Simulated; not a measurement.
Here is an input file for SnS, space group Cmcm. Write the same calculation for the Python package.

```yaml
crystal:
  lattice:
    - [2.074, -5.74, 0.0]
    - [2.074, 5.74, 0.0]
    - [0.0, 0.0, 4.177]
  atoms:
    - { symbol: Sn, position: [0.88, 0.12, 0.25] }
    - { symbol: Sn, position: [0.12, 0.88, 0.75] }
    - { symbol: S, position: [0.651, 0.349, 0.25] }
    - { symbol: S, position: [0.349, 0.651, 0.75] }
kpoints:
  mp_grid: { grid: [4, 4, 4], shift: [0.5, 0.5, 0.5] }
hamiltonian:
  xc: lda
  pseudopotentials: { kind: all_electron, lapw: {} }
scf:
  lower_state_search: "off"
  occupations: { method: fixed }
output:
  stress: true
  eigenvalues: true
```

On the command line:
```console
$ dft run input.yaml --threads 1 --pin off --max-ram 3072MiB --backend cpu --events-out ev --progress --plain --runs-dir out
LAPW: plane waves up to 8.297 Å⁻¹, error target 2.5e-4 eV per atom; small_component_spin mean_spin; S in spheres of 1.155 Å, 14 of its electrons in bands, Dirac shells []; Sn in spheres of 1.474 Å, 22 of its electrons in bands, Dirac shells [] (how accurate: hamiltonian.pseudopotentials.lapw.basis_error, Limitations)
Engine: dft, aarch64-unknown-linux-gnu
Pseudopotentials: kind: all_electron
Pseudopotential: Sn, LAPW, valence charge 22, lapw/all_electron/scalar/gaussian/Sn, Koelling and Harmon's equation, gaussian nucleus
Pseudopotential: S, LAPW, valence charge 14, lapw/all_electron/scalar/gaussian/S, Koelling and Harmon's equation, gaussian nucleus
Functional definition: SPW92
  exchange = slater_x
  correlation = pw_c
davidson cushion auto → on  (no smearing: the cushion is to keep the highest requested band from converging to the state above it; pin scf.eigensolver.cushion to override)
Crystal: 4 atoms, lattice volume = 99.452 Å³
Basis set: ecut = 262.25046849484306 eV, 965 PW (Γ), FFT grids on a1+a2, a2, a3, exchange–correlation at level 2
Bands: 44, of which v1, the nominal top of the filled ones, is band 36 counted from 1 (35 counted from 0)
Symmetry: 8 space group operations
Space group: Cmcm (ITA 63), of the structure as read, at distance tolerance 4.6e-5 Å
k-points: 12 of 64
Non-local potential: Sn, projectors of the file, none
Non-local potential: S, projectors of the file, none
Initial density: superposition of atomic densities (chi_scale 0.1, normalization cell, long waves kept (reshape's long-wave potential 0.05 eV rms))
Initial wavefunctions: plane waves of lowest kinetic energy (no species holds an atomic orbital)
Functional: x = slater, c = lda
iter 1 solved again at ethr=3.19e-3 eV; its pass at ethr=1.00e-1 eV (dr2=2.29e0 eV) is discarded
SCF iter   1: F=—  HF=-357552.730186 eV  |F-HF|=—  |Δ(HF+E_count)|=         —  Δρ=3.22e-2  dr2=2.30e0  ethr=3.19e-3  ⟨swp⟩=2.0  Hψ=3429  notcnv=0
preconditioner: auto → Resta (q_TF=auto, 2.585 Å⁻¹)  ε∞=2.9  [insulator: Δε(μ)=1.364 eV  Ē_g=17.232 eV  n_scr=26 (ndim 8)  ℏωp=23.5 eV  f_vac=0.000  ε∞_Penn≈2.9]
iter 2 solved again at ethr=1.74e-4 eV; its pass at ethr=3.19e-3 eV (dr2=1.25e-1 eV) is discarded
SCF iter   2: F=—  HF=-357552.015691 eV  |F-HF|=—  |Δ(HF+E_count)|=   7.14e-1  Δρ=9.92e-3  dr2=1.25e-1  ethr=1.74e-4  ⟨swp⟩=2.0  Hψ=2778  notcnv=0
SCF iter   3: F=—  HF=-357551.985395 eV  |F-HF|=—  |Δ(HF+E_count)|=         —  Δρ=5.80e-3  dr2=5.10e-2  ethr=1.73e-4  ⟨swp⟩=2.0  Hψ=1596  notcnv=0
the basis was enlarged: its passes take 482.2 KiB over the memory plan, 1 of 1 planned eigensolver slots
SCF iter   4: F=—  HF=-357551.977239 eV  |F-HF|=—  |Δ(HF+E_count)|=   8.16e-3  Δρ=1.01e-3  dr2=1.69e-3  ethr=7.09e-5  ⟨swp⟩=2.8  Hψ=1606  notcnv=0
SCF iter   5: F=—  HF=-357551.976274 eV  |F-HF|=—  |Δ(HF+E_count)|=   9.65e-4  Δρ=2.96e-4  dr2=7.99e-5  ethr=2.35e-6  ⟨swp⟩=3.0  Hψ=1668  notcnv=0
SCF iter   6: F=—  HF=-357551.976248 eV  |F-HF|=—  |Δ(HF+E_count)|=   2.70e-5  Δρ=8.42e-5  dr2=7.99e-6  ethr=1.11e-7  ⟨swp⟩=3.0  Hψ=1641  notcnv=0
SCF iter   7: F=—  HF=-357551.976250 eV  |F-HF|=—  |Δ(HF+E_count)|=   2.52e-6  Δρ=1.73e-5  dr2=4.47e-7  ethr=1.11e-8  ⟨swp⟩=3.0  Hψ=1625  notcnv=0
SCF iter   8: F=—  HF=-357551.976250 eV  |F-HF|=—  |Δ(HF+E_count)|=   1.74e-7  Δρ=6.42e-6  dr2=6.25e-8  ethr=6.22e-10  ⟨swp⟩=3.0  Hψ=1691  notcnv=0
SCF iter   9: F=-357551.976250 eV  HF=-357551.976250 eV  |F-HF|=5.24e-10  |Δ(HF+E_count)|=   3.45e-8  Δρ=1.74e-6  dr2=2.76e-9  ethr=8.69e-11  ⟨swp⟩=3.0  Hψ=1651  notcnv=0
SCF 1 converged in 9 iterations: F = -357551.976250 eV  dr2 = 2.76e-9
SCF converged after 9 iterations
Free energy (F): -357551.976250 eV
Harris-Foulkes:  -357551.976250 eV  (|F-HF|=5.24e-10)
Internal energy: -357551.976250 eV  (E = F + TS)
E sigma→0 (E₀):  -357551.976250 eV
Fermi energy:    9.238968 eV
--- Per-component energies (eV) ---
  E_band       = -3990.506499
  E_kinetic    = 374897.581305
  E_xc         = -10028.618969
  E_electrostatic = -722420.938586  (all electrons and nuclei)
  E_smearing   = -0.000000  (= −TS)
  E_closure    = 0.000000  (closes the sum)
  E_atoms      = -357531.995857  (free atoms, spherical and without spin; not in F)
  Σ components = -357551.976250   (vs F -357551.976250, Δ=0.00e0)
  Basis errors (estimates in eV, not in F): energy 1.0e-4 per atom: plane waves 9.5e-5 (5.5e-5 summed), levels above the bands 0.0e0, relativity 1.8e-9, radial functions 9.1e-6, core shells 8.5e-9; eigenvalues (radial functions only) 3.0e-7; not estimated: angular momenta, meshes, grids; target (lapw.basis_error) 2.5e-4; muffin-tin radii S 1.155 Å, Sn 1.474 Å
--- Stress (GPa, compression-positive) ---
       -6.145006       0.000000       0.000000
        0.000000      -4.947761       0.000000
        0.000000       0.000000      -6.335589
  P = ⅓ Tr σ = -5.8095 GPa (-58.095 kbar)
--- Band table (eV; the first three rows and the last of 12) ---
  k-point 0: bands = ["-194.6793", "-194.6793", "-140.3858", "-140.3858", "-140.3804", "-140.3804", "-140.3794", "-140.3794", "-119.3150", "-119.3150", "-75.2552", "-75.2552", "-75.2473", "-75.2470", "-75.1962", "-75.1956", "-11.6859", "-11.6857", "-11.6806", "-11.6757", "-11.6742", "-11.6488", "-11.6419", "-11.6363", "-11.6288", "-11.5930", "-3.4627", "-2.1893", "2.9318", "2.9418", "5.0438", "5.7791", "7.4024", "7.7601", "8.7648", "8.9053", "11.1790", "11.4124", "12.6362", "13.8040", "14.5032", "15.0324", "15.6877", "16.5151"]
  k-point 1: bands = ["-194.6793", "-194.6793", "-140.3858", "-140.3858", "-140.3804", "-140.3804", "-140.3794", "-140.3794", "-119.3150", "-119.3150", "-75.2552", "-75.2552", "-75.2472", "-75.2471", "-75.1960", "-75.1958", "-11.6919", "-11.6891", "-11.6792", "-11.6791", "-11.6604", "-11.6425", "-11.6358", "-11.6340", "-11.6258", "-11.6083", "-2.9250", "-2.3394", "2.8306", "2.9227", "5.2394", "5.6276", "6.5998", "7.2901", "7.3625", "7.8923", "11.6716", "12.4798", "13.1594", "13.5307", "14.2163", "14.9933", "16.6276", "17.6127"]
  k-point 2: bands = ["-194.6793", "-194.6793", "-140.3858", "-140.3858", "-140.3804", "-140.3804", "-140.3794", "-140.3794", "-119.3150", "-119.3150", "-75.2553", "-75.2552", "-75.2473", "-75.2470", "-75.1962", "-75.1956", "-11.6884", "-11.6806", "-11.6784", "-11.6770", "-11.6701", "-11.6489", "-11.6419", "-11.6347", "-11.6271", "-11.5960", "-2.7488", "-2.5805", "1.6596", "2.8489", "6.1503", "6.8178", "7.0118", "7.7329", "8.4622", "8.6955", "10.8705", "11.0773", "12.0263", "12.4183", "13.4393", "14.9144", "16.2993", "17.0944"]
  k-point 11: bands = ["-194.6793", "-194.6793", "-140.3858", "-140.3858", "-140.3804", "-140.3804", "-140.3794", "-140.3794", "-119.3150", "-119.3150", "-75.2552", "-75.2552", "-75.2472", "-75.2471", "-75.1960", "-75.1958", "-11.6923", "-11.6844", "-11.6809", "-11.6755", "-11.6643", "-11.6533", "-11.6373", "-11.6259", "-11.6223", "-11.6092", "-3.0351", "-2.4894", "1.7217", "2.5340", "6.8968", "7.0950", "7.6233", "7.9613", "8.3028", "9.2390", "10.3534", "11.7712", "11.8270", "12.5311", "12.5538", "13.6935", "17.1538", "17.2007"]
```

The script, `run_lapw.py`:
```python
import sys

import dft
import numpy as np
from pymatgen.core import Lattice, Structure
from pymatgen.io.ase import AseAtomsAdaptor

pmg_structure = Structure(
    Lattice([(2.074, -5.74, 0.0), (2.074, 5.74, 0.0), (0.0, 0.0, 4.177)]),
    ['Sn', 'Sn', 'S', 'S'],
    [
        (0.88, 0.12, 0.25),
        (0.12, 0.88, 0.75),
        (0.651, 0.349, 0.25),
        (0.349, 0.651, 0.75),
    ],
)
system = dft.Crystal.from_ase(AseAtomsAdaptor.get_atoms(pmg_structure))

setup = (
    system.calculation()
    .functional('lda')
    .kpoints(4, shift=0.5)
    .occupations('Fixed')
    .scf(lower_state_search='off')
    .pseudopotentials('all_electron', lapw=True)
    .band_table()
    .stress()
)
try:
    res = setup.run(threads=1, pin='off')
except dft.NonConvergedError as error:
    sys.exit(f'no convergence: {error}')
except dft.RefusalError as error:
    sys.exit(f'input refused: {error}')
data = res.report

for key in ('converged', 'n_iterations', 'n_electrons', 'n_kpoints', 'n_pw', 'n_symmetry_ops', 'free_energy_ev', 'fermi_energy_ev'):
    print(f'{key:18s} {data[key]}')

table = np.array(data['eigenvalues_ev']) - data['fermi_energy_ev']
filling = np.array(data['occupations'])
weights = np.tile(data['kweights'], len(table) // len(data['kweights']))
print('band   lowest  highest (eV from E_F)  electrons')
for band in range(table.shape[1]):
    if table[:, band].max() > -8:
        print(f'{band + 1:4d} {table[:, band].min():8.3f} {table[:, band].max():8.3f} {weights @ filling[:, band]:18.4f}')
print('electrons counted from the table:', round(float(weights @ filling.sum(axis=1)), 5))

sigma = data['stress_gpa']
voigt = [sigma[0][0], sigma[1][1], sigma[2][2], sigma[1][2], sigma[0][2], sigma[0][1]]
print('stress xx yy zz yz xz xy (GPa, compression positive):', ' '.join(f'{s:.3f}' for s in voigt))
print('P =', round(10 * float(np.mean(voigt[:3])), 2), 'kbar')

errors = data['lapw_basis_errors']
print(f'estimated basis error {1000 * errors["total_ev_per_atom"]:.3f} meV/atom, target {1000 * errors["basis_error_target_ev_per_atom"]:.3f}')
for sphere in errors['spheres']:
    print(f'  {sphere["species"]:2s} muffin-tin radius {sphere["muffin_tin_radius_ang"]:.3f} A, core shells {sphere["core_shells"]}')
```

```console
$ python run_lapw.py
converged          True
n_iterations       9
n_electrons        72.0
n_kpoints          12
n_pw               965
n_symmetry_ops     8
free_energy_ev     -357551.97624983866
fermi_energy_ev    9.238967929868835
band   lowest  highest (eV from E_F)  electrons
  29   -7.607   -6.307             2.0000
  30   -6.705   -4.919             2.0000
  31   -4.505   -2.342             2.0000
  32   -4.222   -2.112             2.0000
  33   -3.140   -1.616             2.0000
  34   -2.728   -1.278             2.0000
  35   -1.876   -0.474             2.0000
  36   -1.367    0.000             2.0000
  37    1.006    3.374             0.0000
  38    1.838    3.681             0.0000
  39    2.318    4.388             0.0000
  40    2.938    4.565             0.0000
  41    3.315    6.164             0.0000
  42    4.455    6.257             0.0000
  43    5.800    7.915             0.0000
  44    6.451    9.122             0.0000
electrons counted from the table: 72.0
stress xx yy zz yz xz xy (GPa, compression positive): -6.145 -4.948 -6.336 0.000 0.000 0.000
P = -58.09 kbar
estimated basis error 0.104 meV/atom, target 0.250
  S  muffin-tin radius 1.155 A, core shells 1
  Sn muffin-tin radius 1.474 A, core shells 6
```

Notes:
- These settings explore the input space; cutoff and mesh may be short of convergence.
- Under fixed occupations the level called the Fermi level is the highest filled one on the SCF mesh; off the mesh a filled band can lie a little above it.
- An absolute Fermi energy rests on an arbitrary zero of the periodic potential and has no direct meaning.
- Of the deposited cell: it was measured well above room temperature.
- This is a high-temperature or high-pressure form, not the ambient phase.
- At these settings the cell as given stands under about -6 GPa, so it isn't at this functional's equilibrium volume.
- The starting cell is as deposited in a crystallographic database; the results hold for this polymorph, which needn't be the stable one.
- Levels are Kohn-Sham eigenvalues on this mesh, without spin-orbit coupling.
- It ran for 15 s on 1 thread of Arm Neoverse V1, on a shared host, peak memory 0.48 GiB.

(Lines on the test bed's own set-up are left out of the output.)
